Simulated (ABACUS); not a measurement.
# LaP under changes of volume

One of the cells (27.339 Å³/atom); the others are scaled copies at fixed shape and fractional positions:

```
La P
1.0
     0.00000    3.01250    3.01250
     3.01250    0.00000    3.01250
     3.01250    3.01250    0.00000
La P
1 1
Direct
  0.00000 0.00000 0.00000
  0.50000 0.50000 0.50000
```

| Property | Result |
| --- | --- |
| Program | ABACUS 3.10.1 |
| Functional | PBE |
| Potentials or basis | PseudoDojo NC SR 0.4.1 PBE standard |
| Cutoff | 1510 eV |
| Density cutoff | 6041 eV |
| Basis | plane waves |
| k mesh | 8 × 8 × 8 |
| Occupations | fermi-dirac, width 0.05 eV |
| Spin | no spin polarisation |

```tsv
volume (Å³/atom)	energy over the lowest point (meV/atom)	pressure (GPa)
25.699	36.56	6.2
26.245	18.61	4.3
26.792	6.87	2.5
27.339	?	?
27.886	0.00	-0.5
28.432	3.90	-1.8
28.979	12.09	-3.0
```

Question: What does the run at 27.339 Å³/atom give?

Answer: Energy over the lowest point 0.83 meV/atom; pressure 1.0 GPa.

Worked out: A Birch-Murnaghan fit of order 3 (a polynomial in V^(-2/3)) to the other rows has its minimum at 27.70 Å³/atom with B0 = V·E''(V) = 72 GPa and B' = 3.7. It gives 0.84 meV/atom at 27.339 Å³/atom, against the run's 0.83, and -dE/dV = 1.0 GPa, against 1.0.

Energies are extrapolated to zero smearing.

Cost: 7 timed runs behind this (PBE equation of state; inputs of 2 atoms) needed 18 to 21 s of wall time each (median 19 s), on 4 MPI ranks of Intel Xeon Platinum 8488C (Sapphire Rapids). Launch command: `OMP_NUM_THREADS=1 mpirun -np 4 abacus > log`. The hosts were shared with other jobs.
